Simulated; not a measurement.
These are results of DFT PBE, scalar-relativistic, plane waves, PAW, and for the lanthanide a 4f-in-core norm-conserving potential, in the program, not measurements. All cells share a 690 eV cutoff and Γ-centred k meshes spaced about 0.3 Å⁻¹ or finer (0.25 for metals, 2π included). No spin polarisation.

These are static total energies at zero pressure.

Two forms of HoAu₄ were relaxed alike.

A.

```xyz
5
Lattice="-3.3869 3.3869 2.1074 3.3869 -3.3869 2.1074 3.3869 3.3869 -2.1074" Properties=species:S:1:pos:R:3 pbc="T T T"
Ho    0.0000    0.0000    0.0000
Au    1.3497    4.0593    0.0000
Au    0.6723    2.0373    2.1074
Au    2.0373   -0.6723    2.1074
Au    2.7146    1.3497    0.0000
```

B.

```xyz
5
Lattice="-1.9635 1.9635 6.8333 1.9635 -1.9635 6.8333 1.9635 1.9635 -6.8333" Properties=species:S:1:pos:R:3 pbc="T T T"
Ho    0.0000    0.0000    0.0000
Au    0.0000    0.0000    5.4851
Au    0.0000    0.0000    8.1815
Au    0.0000    1.9635    3.4166
Au    1.9635    0.0000    3.4166
```

Question: Which form is favoured at zero pressure, and by what margin per atom?

Answer: A is lower, by 164 meV/atom. A has space group I4/m (No. 87), 19.3 Å³/atom and no gap on its mesh; B has space group I4/mmm (No. 139), 21.1 Å³/atom and no gap. Counting all near atoms (those within 1.25 times the shortest distance at each site; a slash parts the counts of unlike sites), A has Ho 12, Au 12 and B has Ho 8, Au 8/9. The denser one is the lower, and pressure would at first widen the difference. Both come from trial cells of a structure search. A has the structure into which a cell as deposited in COD relaxes.

Spin–orbit coupling, which can matter for Au, is left out. With atoms moved at random, A came back. B had no clear such test and can be a saddle point.

The lanthanide is trivalent by construction, without f bands, f moments or other valences.

Wall-clock times, where recorded: PBE cell relaxation (4 runs, 5 atoms), 2.8 to 8.3 min each on one thread; PBE phonon run, 40 min on 3 threads. They ran on Arm Neoverse V1. Launch command of the longest: `dft run input.yaml --threads 3 --pin off --max-ram 8448MiB --backend cpu --events-out ev --progress --plain --runs-dir out`. Each time covers all that its run computed. The hosts were shared, and the program was a development build.
